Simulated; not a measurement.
Crystal: MnS.

```
CELL_PARAMETERS angstrom
0.00000 2.60450 2.60450
2.60450 0.00000 2.60450
2.60450 2.60450 0.00000
ATOMIC_POSITIONS crystal
Mn 0.00000 0.00000 0.00000
S 0.50000 0.50000 0.50000
```

* Program: an electronic-structure code
* Task: relaxation of cell and atoms
* Functional: revPBE
* Dispersion: D4
* Potentials or basis: built-in PAW
* Cutoff: 420 eV (not typed: the program's choice for these potentials)
* k mesh: 9 × 9 × 9
* Occupations: fermi-dirac, width 0.05 eV
* Spin: collinear spin, ferromagnetic start
* Starting moments: [4.0, 0.0] μB

At the start: volume 17.67 Å³/atom.

Question: Where does the relaxation end?

Answer: It ends after 7 steps and the volume is 14.99 Å³/atom (-15.2 %); space group Fm-3m (No. 225, to 0.05 Å); moment 4.13 μB per cell.

Step by step:
```csv
step,energy change (eV),largest force (eV/Å),volume (Å³)
1,0.0000,0.0000,35.33
2,-0.0806,0.0000,32.78
3,-0.1077,0.0000,30.59
4,-0.1088,0.0000,30.12
5,-0.1089,0.0000,29.88
6,-0.1089,0.0000,29.98
7,-0.1069,0.0000,29.98
```

Final structure:
```
CELL_PARAMETERS angstrom
0.00000 2.46561 2.46561
2.46561 0.00000 2.46561
2.46561 2.46561 0.00000
ATOMIC_POSITIONS crystal
Mn 0.00000 0.00000 0.00000
S 0.50000 0.50000 0.50000
```

Caveat: the volume moved by over 15 %; the plane-wave basis is chosen anew once the cell has moved, so the energies of steps on either side of that aren't comparable; the volume moved by -15 % from the deposited cell, more than functionals usually miss; a cell with one magnetic atom can't hold antiferromagnetic order, which such compounds often take; the PAW data sets come from PBE, with cores solved anew for the run's functional, which leaves a small shift of forces and pressure.

Timing: the revPBE+D4 cell relaxation behind this (2 atoms in its input) needed 13 s (wall time) on 2 threads of Arm Neoverse V2, with a peak memory of 0.29 GiB. Launch command: `dft run input.yaml --threads 2 --pin off --max-ram 5632MiB --backend cpu --events-out ev --progress --plain --runs-dir out`. The host was shared, so the time is rough. The program was a development build.
